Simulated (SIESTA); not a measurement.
## P2Ru under changes of volume

One of the cells (14.424 Å³/atom); the others are scaled copies at fixed shape and fractional positions:

```
Ru P
1.0
     5.11690    0.00000    0.00000
     0.00000    5.89150    0.00000
     0.00000    0.00000    2.87090
Ru P
2 4
Direct
  0.50000 0.50000 0.50000
  0.00000 0.00000 0.00000
  0.33830 0.87270 0.50000
  0.66170 0.12730 0.50000
  0.83830 0.62730 0.00000
  0.16170 0.37270 0.00000
```

* Program: SIESTA 5.4.2
* Functional: LDA
* Potentials or basis: PseudoDojo 0.4 standard (LDA files)
* Basis: DZP (energy shift 0.003 Ry; two zetas on semicore shells)
* Grid cutoff: 800 Ry
* Energy shift: 0.003 Ry
* k mesh: 4 × 4 × 7
* Occupations: fermi-dirac, width 0.05 eV
* Spin: no spin polarisation

```csv
volume (Å³/atom),energy over the lowest point (meV/atom),pressure (GPa),gap on the mesh (eV),largest force (eV/Å)
13.559,26.25,12.6,0.51,0.270
13.847,8.57,7.2,0.52,0.216
14.136,0.16,2.3,0.53,0.180
14.424,0.00,-2.1,0.53,0.163
14.713,?,?,?,?
15.001,21.21,-9.4,0.54,0.190
15.290,41.01,-12.5,0.54,0.220
```

Task: What does the run at 14.713 Å³/atom give?

Result: Energy over the lowest point 7.30 meV/atom; pressure -6.0 GPa; gap on the mesh 0.54 eV; largest force 0.169 eV/Å.

Worked out: A Birch-Murnaghan fit of order 3 (a polynomial in V^(-2/3)) to the other rows has its minimum at 14.28 Å³/atom with B0 = V·E''(V) = 215 GPa and B' = 4.6 at fixed shape and positions, which overstates the stiffness. It gives 7.32 meV/atom at 14.713 Å³/atom, against the run's 7.30, and -dE/dV = -6.0 GPa, against -6.0. A straight line through the other rows of the gap, of slope 0.24 eV per unit of ln V, gives 0.53 eV, against the run's 0.54.

Energies are extrapolated to zero smearing.

Caveats: an odd mesh through Γ misses points on the zone boundary, where band edges often lie; the basis of atomic orbitals isn't converged, which shifts pressures, moduli and gaps. Spin-orbit coupling on Ru is left out.

Run times: 7 timed runs behind this (LDA single point; inputs of 6 atoms) took 6.8 to 7.1 min of wall time each (median 6.8 min), on one thread of Intel Xeon at 2.5 GHz (Skylake/Cascade Lake). Launch command of the longest: `siesta < P2Ru.fdf > P2Ru.out 2>&1`. The hosts were shared with other jobs, which can slow a run.
